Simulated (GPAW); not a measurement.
Input of a GPAW 26.7.0 run:

The input run.py:

```python
import numpy as np
from ase import Atoms
from ase.dft.bandgap import bandgap
from ase.io import write
from ase.units import GPa
from gpaw import GPAW, PW, setup_paths
from gpaw.spinorbit import soc_eigenstates

setup_paths.insert(0, '.')

atoms = Atoms(['Se', 'Se', 'Ti'],
              cell=[[3.536, 0.0, 0.0],
                    [-1.768, 3.0622658278, 0.0],
                    [0.0, 0.0, 6.004]],
              scaled_positions=[[0.6666666667, 0.3333333333, 0.7448],
                                [0.3333333333, 0.6666666667, 0.2552],
                                [0.0, 0.0, 0.0]],
              pbc=True)

calc = GPAW(mode=PW(600),
            xc='GGA_X_OPTX+GGA_C_LYP',
            kpts={'size': (6, 6, 3), 'gamma': True},
            occupations={'name': 'fermi-dirac', 'width': 0.05},
            nbands=24,
            convergence={'density': 1e-05, 'energy': 1e-05},
            eigensolver='davidson',
            maxiter=150,
            txt='gpaw.txt')
atoms.calc = calc
energy = atoms.get_potential_energy()
forces = atoms.get_forces()
stress = atoms.get_stress()
calc.write('gs.gpw')
write('result.traj', atoms)
print(f'Energy: {energy:.6f} eV')
print('Forces (eV/A):')
print(forces.round(4))
print('Stress (GPa):', (stress / GPa).round(3))
print('Fermi level:', round(calc.get_fermi_level(), 4), 'eV')
print(f'Gap: {bandgap(calc)[0]:.4f} eV, direct: {bandgap(calc, direct=True)[0]:.4f} eV')

path = atoms.cell.bandpath('GMKGALHA,LM,KH', npoints=100, eps=1e-4)
bs_calc = calc.fixed_density(kpts=path, symmetry='off', nbands=38,
                             convergence={'bands': 'CBM+6.0', 'eigenstates': 1e-6}, txt='bands.txt')
bs = bs_calc.band_structure()
bs.write('bs.json')
print(f'Gap on the path: {bandgap(bs_calc)[0]:.4f} eV')

soc = soc_eigenstates(bs_calc, theta=90, phi=45)
np.savetxt('soc_bands.dat', soc.eigenvalues(), fmt='%.4f')
mesh = soc_eigenstates('gs.gpw', theta=90, phi=45)
np.savetxt('soc_mesh.dat', mesh.eigenvalues(), fmt='%.4f')
print('Fermi level with spin-orbit coupling:', round(mesh.fermi_level, 4), 'eV')
```

Potentials or basis: PAW data sets generated in the run's folder for this functional, pw.

Command:

```console
$ gpaw-setup -f GGA_X_OPTX+GGA_C_LYP Se Ti
$ OMP_NUM_THREADS=1 python run.py
```

Q: Estimate the largest force.

A: 0.139 eV/Å.

Q: Estimate the pressure.

A: 2.5 GPa.

Forces in eV/Å, atoms in the order of the input:
```
Se   0.000  0.000  0.139
Se   0.000  0.000 -0.139
Ti   0.000  0.000  0.000
```

Caveat: spin-orbit coupling was added after a scalar SCF, so levels and gaps hold it while energy, forces, pressure and moments don't; this program's spin-orbit splittings come out too wide for heavy elements; this functional lacks dispersion, which binds the layers, so the pressure and a relaxed spacing across them are unreliable.

Time and hardware: the OLYP band structure behind this (3 atoms in its input) took 64 s of wall time on one thread of Arm Neoverse V2. The host was shared with other jobs.
